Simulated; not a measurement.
This script for an equation of state with a fit of GdAg, space group Pm-3m with the DFT code, driven from Python holds a mistake.

Script `gdag.py`:
```python
"""Equation of state of GdAg."""

import dft as az
import numpy as np
from scipy.optimize import curve_fit

vectors0 = np.array([
    [3.653, 0.0, 0.0],
    [0.0, 3.653, 0.0],
    [0.0, 0.0, 3.653],
])
sites = [
    ("Gd", (0.5, 0.5, 0.5), 7),
    ("Ag", (0.0, 0.0, 0.0), 0.0),
]


def build(cell):
    crystal = az.Crystal(lattice=az.Lattice.of(cell))
    for symbol, position, moment in sites:
        crystal = crystal.atom(symbol, position, moment=moment or None)
    return crystal

def vinet(v, e0, v0, b0, b1):
    eta = (v / v0) ** (1 / 3)
    return e0 + 2 * b0 * v0 / (b1 - 1) ** 2 * (2 - (5 + 3 * b1 * (eta - 1) - 3 * eta) * np.exp(-1.5 * (b1 - 1) * (eta - 1)))

# scale the volume, keep shape and fractions
volumes, energies, pressures = [], [], []
for scale in np.linspace(0.92, 1.08, 7):
    cell = vectors0 * scale ** (1 / 3)
    base = (
        build(cell)
        .functional(az.Functional.R2SCAN)
        .occupations("cold", width=0.1)
        .basis(37 * az.Ry)
        .spin("collinear")
        .kpoints(6, 6, 6)
        .stress()
    )
    rep = base.run().report
    volumes.append(abs(np.linalg.det(cell)) / len(sites))
    energies.append(rep["free_energy_ev"] / len(sites))
    pressures.append(np.trace(rep["stress_gpa"]) / 3)
    print(f"V = {volumes[-1]:8.4f} A^3/atom  F = {energies[-1]:.5f} eV/atom  P = {pressures[-1]:8.3f} GPa")

guess = (min(energies), volumes[int(np.argmin(energies))], 0.5, 4.5)
(e0, v0, b0, b1), _ = curve_fit(vinet, np.array(volumes), np.array(energies), p0=guess, maxfev=20000)
print(f"Vinet fit: V0 = {v0:.4f} A^3/atom, B0 = {160.21766 * b0:.1f} GPa, B1 = {b1:.2f}")
print("largest residual", round(1000 * float(np.abs(vinet(np.array(volumes), e0, v0, b0, b1) - energies).max()), 3), "meV/atom")
```

Output of `python gdag.py`:
```text
Traceback (most recent call last):
  File "gdag.py", line 34, in <module>
    .functional(az.Functional.R2SCAN)
     ^^^^^^^^^^
AttributeError: 'Crystal' object has no attribute 'functional'
```

What is wrong, and how is it mended?

The fault: settings are called on the crystal, without .calculation(). The correction:

`gdag.py`
```python
"""Equation of state of GdAg."""

import dft as az
import numpy as np
from scipy.optimize import curve_fit

vectors0 = np.array([
    [3.653, 0.0, 0.0],
    [0.0, 3.653, 0.0],
    [0.0, 0.0, 3.653],
])
sites = [
    ("Gd", (0.5, 0.5, 0.5), 7),
    ("Ag", (0.0, 0.0, 0.0), 0.0),
]


def build(cell):
    crystal = az.Crystal(lattice=az.Lattice.of(cell))
    for symbol, position, moment in sites:
        crystal = crystal.atom(symbol, position, moment=moment or None)
    return crystal

def vinet(v, e0, v0, b0, b1):
    eta = (v / v0) ** (1 / 3)
    return e0 + 2 * b0 * v0 / (b1 - 1) ** 2 * (2 - (5 + 3 * b1 * (eta - 1) - 3 * eta) * np.exp(-1.5 * (b1 - 1) * (eta - 1)))

# scale the volume, keep shape and fractions
volumes, energies, pressures = [], [], []
for scale in np.linspace(0.92, 1.08, 7):
    cell = vectors0 * scale ** (1 / 3)
    base = (
        build(cell).calculation()
        .functional(az.Functional.R2SCAN)
        .occupations("cold", width=0.1)
        .basis(37 * az.Ry)
        .spin("collinear")
        .kpoints(6, 6, 6)
        .stress()
    )
    rep = base.run().report
    volumes.append(abs(np.linalg.det(cell)) / len(sites))
    energies.append(rep["free_energy_ev"] / len(sites))
    pressures.append(np.trace(rep["stress_gpa"]) / 3)
    print(f"V = {volumes[-1]:8.4f} A^3/atom  F = {energies[-1]:.5f} eV/atom  P = {pressures[-1]:8.3f} GPa")

guess = (min(energies), volumes[int(np.argmin(energies))], 0.5, 4.5)
(e0, v0, b0, b1), _ = curve_fit(vinet, np.array(volumes), np.array(energies), p0=guess, maxfev=20000)
print(f"Vinet fit: V0 = {v0:.4f} A^3/atom, B0 = {160.21766 * b0:.1f} GPa, B1 = {b1:.2f}")
print("largest residual", round(1000 * float(np.abs(vinet(np.array(volumes), e0, v0, b0, b1) - energies).max()), 3), "meV/atom")
```

With that change:

```console
$ python gdag.py
V =  22.4237 A^3/atom  F = -8475.27963 eV/atom  P =    7.123 GPa
V =  23.0736 A^3/atom  F = -8475.30303 eV/atom  P =    4.455 GPa
V =  23.7236 A^3/atom  F = -8475.31629 eV/atom  P =    2.147 GPa
V =  24.3736 A^3/atom  F = -8475.32086 eV/atom  P =    0.165 GPa
V =  25.0235 A^3/atom  F = -8475.31801 eV/atom  P =   -1.531 GPa
V =  25.6735 A^3/atom  F = -8475.30875 eV/atom  P =   -2.991 GPa
V =  26.3234 A^3/atom  F = -8475.29399 eV/atom  P =   -4.260 GPa
Vinet fit: V0 = 24.4325 A^3/atom, B0 = 68.0 GPa, B1 = 4.74
largest residual 0.016 meV/atom
```

Total energies depend on the potentials; only differences at equal settings carry meaning. Open f shells: without a Hubbard U, without spin-orbit coupling; the state reached hangs on the start and needn't be the lowest. For a metal this k-point mesh is coarse: on a finer one energies can move by several to tens of meV an atom and pressures by half a GPa or more, differences at one mesh by less. Pressure is positive in compression. r2SCAN tends to overestimate the moments of itinerant magnets. The starting cell is as deposited in a crystallographic database; the results hold for this polymorph, which needn't be the stable one. Cost: roughly 90 core-seconds.

(Lines on the test bed's own set-up are left out of the output.)
